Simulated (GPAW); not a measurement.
# Ge2Mo (I4/mmm) in GPAW: equation of state

How stiff is Ge2Mo in PBE, and what volume does it want? The cell is scaled to several volumes.

All numbers are computed with GPAW 26.7.0; they aren't measurements. Logs are shortened: lines on timing, memory, paths and dates and some standing lists are left out, and cuts for length are marked. The log counts tension as positive stress, the text compression.

### 1 Starting point

Symmetry: I4/mmm, No. 139, tetragonal system. Conventional cell: a = 3.320 Å, b = 3.320 Å, c = 8.186 Å, α = 90.00°, β = 90.00°, γ = 90.00°. Mo (site symmetry 4/mmm) has 10 Ge at 2.70 to 2.77 Å as nearest neighbours. Ge (site symmetry 4mm) is surrounded by 5 Ge at 2.65 to 2.76 Å and 5 Mo at 2.70 to 2.77 Å.

The cell comes from a database or a generator and needn't be the stable form of this composition.

### 2 Equation of state, PBE

The input, run.py:

```python
from ase.eos import EquationOfState
from ase.io import Trajectory, read
from ase.units import GPa
from gpaw import GPAW, PW

atoms = read('POSCAR')

traj = Trajectory('eos.traj', 'w')
volumes, energies = [], []
for x in [0.94, 0.96, 0.98, 1.0, 1.02, 1.04, 1.06]:
    a = atoms.copy()
    a.set_cell(atoms.cell * x**(1 / 3), scale_atoms=True)
    calc = GPAW(mode=PW(600),
                xc='PBE',
                kpts={'size': (11, 11, 11), 'gamma': True},
                occupations={'name': 'fermi-dirac', 'width': 0.05},
                nbands=23,
                convergence={'density': 1e-05, 'energy': 1e-05},
                maxiter=150,
                txt=f'eos-{x:.2f}.txt')
    a.calc = calc
    energies.append(a.get_potential_energy(force_consistent=True))
    volumes.append(a.get_volume())
    p = -a.get_stress()[:3].mean() / GPa
    calc.write(f'eos-{x:.2f}.gpw')
    traj.write(a)
    print(f'{x:.2f} {volumes[-1]:10.4f} A^3 {energies[-1]:14.6f} eV {p:9.3f} GPa', flush=True)

v0, e0, B = EquationOfState(volumes, energies, eos='birchmurnaghan').fit()
print(f'V0 = {v0:.4f} A^3, E0 = {e0:.6f} eV, B0 = {B / GPa:.2f} GPa')
```

The input, POSCAR:

```
Ge2Mo
1.0
   -1.6600964644      1.6600964644      4.0931896642
    1.6600964644     -1.6600964644      4.0931896642
    1.6600964644      1.6600964644     -4.0931896642
Mo Ge
1 2
Direct
    0.0000000000      0.0000000000      0.0000000000
    0.3383257100      0.3383257100      0.0000000000
    0.6616742900      0.6616742900      0.0000000000
```

Potentials or basis: GPAW PAW data sets (gpaw-data 1.2.1), pw.

Started as:

```bash
$ OMP_NUM_THREADS=1 python run.py
```

Output:

```text
__  _  _
 | _ |_)|_||  |
 |__||  | ||/\| - 26.7.0

Input parameters:
  mode=PW(ecut=600.0),
  convergence={'density': 1e-05, 'energy': 1e-05},
  kpts=MonkhorstPack(size=(11, 11, 11), gamma=True),
  maxiter=150,
  nbands=23,
  occupations=Occupations(name='fermi-dirac', width=0.05),
  xc=XC(name='PBE')

Diagonalizing LCAO Hamiltonian
Converting LCAO to pw mode

       Ge

       Ge

       Mo

Atoms  # Å, Bohr magnetons
|   | symbol |         x |        y |        z |    initial magnetic moments |
|---|--------|-----------|----------|----------|-----------------------------|
| 0 |     Mo |  0.000000 | 0.000000 | 0.000000 | ( 0.0000,  0.0000,  0.0000) |
| 1 |     Ge | -0.000000 | 0.000000 | 2.713123 | ( 0.0000,  0.0000,  0.0000) |
| 2 |     Ge | -0.000000 | 0.000000 | 5.306140 | ( 0.0000,  0.0000,  0.0000) |

Unit cell  # Å
| periodic |         x |         y |         z |  lengths |     angles |
|----------|-----------|-----------|-----------|----------|------------|
|      yes | -1.626207 |  1.626207 |  4.009632 | 4.622364 | 138.803514 |
|      yes |  1.626207 | -1.626207 |  4.009632 | 4.622364 | 138.803514 |
|      yes |  1.626207 |  1.626207 | -4.009632 | 4.622364 |  59.674581 |

Number of symmetries: 16
Symmetry operations  # r_c * U_cc + t_c -> r_c
|    | kind |            matrix            |
|----|------|------------------------------|
|  0 |  σ   |  1, 1, 1,  0, 0,-1,  0,-1, 0 |
|  1 |  C4  |  1, 1, 1,  0, 0,-1, -1, 0, 0 |
|  2 |  E   |  1, 0, 0,  0, 1, 0,  0, 0, 1 |
|  3 |  σ   |  1, 0, 0,  0, 1, 0, -1,-1,-1 |
|  4 |  σ   |  0, 1, 0,  1, 0, 0,  0, 0, 1 |
|  5 |  C2  |  0, 1, 0,  1, 0, 0, -1,-1,-1 |
|  6 |  C2  |  0, 0, 1, -1,-1,-1,  1, 0, 0 |
|  7 |  S4  |  0, 0, 1, -1,-1,-1,  0, 1, 0 |
|  8 |  C4  |  0, 0,-1,  1, 1, 1,  0,-1, 0 |
|  9 |  σ   |  0, 0,-1,  1, 1, 1, -1, 0, 0 |
| 10 |  σ   |  0,-1, 0, -1, 0, 0,  1, 1, 1 |
| 11 |  C2  |  0,-1, 0, -1, 0, 0,  0, 0,-1 |
| 12 |  C2  | -1, 0, 0,  0,-1, 0,  1, 1, 1 |
| 13 |  i   | -1, 0, 0,  0,-1, 0,  0, 0,-1 |
| 14 |  S4  | -1,-1,-1,  0, 0, 1,  1, 0, 0 |
| 15 |  C2  | -1,-1,-1,  0, 0, 1,  0, 1, 0 |

BZ-sampling:
  Number of BZ points: 1331
  Number of IBZ points: 126

  Monkhorst-Pack size: [11, 11, 11]
  Monkhorst-Pack shift: [0, 0, 0]

K-points  # in reciprocal-cell coordinates
|     |                                coordinates |     weight |
|-----|--------------------------------------------|------------|
|   0 | (  0.00000000,   0.00000000,   0.00000000) | 0.00075131 |
|   1 | (  0.09090909,  -0.09090909,   0.00000000) | 0.00300526 |
|   2 | (  0.09090909,  -0.09090909,   0.09090909) | 0.00300526 |
|   3 | (  0.09090909,   0.00000000,   0.00000000) | 0.00601052 |
|   4 | (  0.09090909,   0.09090909,  -0.09090909) | 0.00150263 |
|   5 | (  0.18181818,  -0.18181818,   0.00000000) | 0.00300526 |
|   6 | (  0.18181818,  -0.18181818,   0.09090909) | 0.00601052 |
|   7 | (  0.18181818,  -0.18181818,   0.18181818) | 0.00300526 |
|   8 | (  0.18181818,  -0.09090909,   0.00000000) | 0.01202104 |
|   9 | (  0.18181818,  -0.09090909,   0.09090909) | 0.00601052 |
| ... |                                            |            |
| 125 | (  0.45454545,   0.45454545,   0.45454545) | 0.00601052 |

Plane wave coefficients: 1444
Cutoff: 600.0 eV

Spin-components: 1 (collinear spins)
Bands:           23
Projectors:      16
Spin-degeneracy: 2
Datatype:        complex128

Density:
  Valence electrons: 22.0
  Components: 1
  Grid points: [27 27 27]
  Charge: 0.0  # |e|

Potential:
  Grid points: [27 27 27]

species:
  Mo:
    name:    Molybdenum
    Z:       42.0
    valence: 14
    core:    28
    charge:  0.0  # [|e|]
    compensation charges:
      type: gauss
      rc: 0.38  # [Å]
      lmax: 2
    cutoffs:
      filter: 2.16  # [Å]
      core: 1.42  # [Å]
    projectors
    | kind |    occ | energy [eV] | rcut [Å] |
    |------|--------|-------------|----------|
    |   4s |  2.000 |     -64.307 |    1.238 |
    |   5s |  1.000 |      -4.084 |    1.238 |
    |   4p |  6.000 |     -38.491 |    1.296 |
    |   5p |  0.000 |      -1.044 |    1.296 |
    |   4d |  5.000 |      -3.754 |    1.296 |
    |    d |        |      23.458 |    1.296 |

    Using partial waves for Mo as LCAO basis

  Ge:
    name:    Germanium
    Z:       32.0
    valence: 4
    core:    28
    charge:  0.0  # [|e|]
    compensation charges:
      type: gauss
      rc: 0.32  # [Å]
      lmax: 2
    cutoffs:
      filter: 1.77  # [Å]
      core: 3.42  # [Å]
    projectors
    | kind |    occ | energy [eV] | rcut [Å] |
    |------|--------|-------------|----------|
    |   4s |  2.000 |     -11.726 |    1.005 |
    |   4p |  2.000 |      -3.896 |    1.005 |
    |    s |        |      15.485 |    1.005 |
    |    p |        |      23.315 |    1.005 |
    |    d |        |       0.000 |    1.005 |

    Using partial waves for Ge as LCAO basis

Reference energy: -224329.348337  # eV

eigensolver:
  PPCG
  Converge bands: occupied
  niter=2

density mixing:
  MSR1-Mixer
  Pratt-step length: 0.05
  Maximum mixing coefficient: 0.75
  Old densities: 10
  SVD Regularization: 0.005
  Good broyden scale: 1.0
  Trust region scale: 1.0
  Backstep threshold: 4.0
  History deletion threshold: 6.0
  Fourier metric: weight=20.0, sigma=0.015

occupation numbers:
  Fermi-Dirac:
    width: 0.0500  # eV

poisson solver:
  ecut: 4800.0  # eV

xc functional:
[... 9 lines left out ...]
|iter     | |      energy | eigst |  dens |
|---------|-|-------------|-------|-------|
|iter:   1| |  -21.424415 | +0.31 |       |
|iter:   2| |  -21.167062 | -1.95 | -1.02 |
|iter:   3| |  -20.620619 | -1.56 | -1.07 |
|iter:   4| |  -20.593482 | -2.79 | -1.49 |
|iter:   5| |  -20.587192 | -3.03 | -1.79 |
|iter:   6| |  -20.587024 | -4.41 | -2.37 |
|iter:   7| |  -20.587057c| -5.62 | -3.06 |
|iter:   8| |  -20.587056c| -7.21 | -3.97 |
|iter:   9| |  -20.587056c| -7.68c| -4.55 |
|iter:  10| |  -20.587056c| -8.67c| -5.55c|

Converged in 10 steps
Energy contributions relative to reference atoms: (reference = -224329.348337)

Energy contributions:
  Kinetic:          31.926290
  Coulomb:         -28.446706
  Zero:             -0.289937
  External:          0.000000
  Xc:              -23.774446
  Entropy:          -0.004514
  Spinorbit:         0.000000
  ----------------------------
  Free energy:     -20.589313
  Extrapolated:    -20.587056

dipole moment: (-16.625040, -16.625040, 11.181465)  # |e|*Ang

Fermi level: 12.786
Eigenvalues  # (at kpt = [0.000, 0.000, 0.000])
| band index |      eig [eV] | occ [0-2] |
|------------|---------------|-----------|
|          0 |       -48.026 |     2.000 |
|        ... |               |           |
|          2 |       -22.158 |     2.000 |
|          3 |       -22.158 |     2.000 |
|          4 |        -1.267 |     2.000 |
|          5 |         6.472 |     2.000 |
|          6 |         8.249 |     2.000 |
|          7 |         9.913 |     2.000 |
[... 8 lines left out ...]
|         16 |        18.013 |     0.000 |
|         17 |        18.013 |     0.000 |
|        ... |               |           |
|         22 |        29.889 |     0.000 |

No gap
No difference between direct/indirect transitions

Stress tensor  # eV/Ang^3
|         x |         y |         z |
|-----------|-----------|-----------|
| -0.096847 | -0.000000 | -0.000000 |
| -0.000000 | -0.096847 | -0.000000 |
| -0.000000 | -0.000000 | -0.117785 |

# Writing to eos-0.94.gpw (mode='')
```

stdout:

```text
0.94    42.4147 A^3     -20.589313 eV    16.635 GPa
0.96    43.3171 A^3     -20.669506 eV    11.802 GPa
0.98    44.2196 A^3     -20.723957 eV     7.487 GPa
1.00    45.1220 A^3     -20.755416 eV     3.633 GPa
1.02    46.0245 A^3     -20.766339 eV     0.191 GPa
1.04    46.9269 A^3     -20.758935 eV    -2.883 GPa
1.06    47.8293 A^3     -20.735147 eV    -5.627 GPa
V0 = 46.0946 A^3, E0 = -20.766398 eV, B0 = 164.66 GPa
```

Wall time 16 min (1 thread of AMD EPYC 7R43 (Zen 3), shared host); peak memory 0.39 GiB.

Results:

| Property | Result |
| --- | --- |
| Equilibrium volume | 15.36 Å³/atom |
| Bulk modulus at fixed shape and positions | 165 GPa |
| Pressure derivative of the bulk modulus | 4.8 |

Energy against volume, from the lowest point:
```csv
volume (Å³/atom),energy (meV/atom)
14.138,59.01
14.439,32.28
14.740,14.13
15.041,3.64
15.341,0.00
15.642,2.47
15.943,10.40
```

Caveat: the cell was scaled at fixed shape and fractional positions, which overstates the stiffness of a crystal with free parameters, most of all of layers and chains.
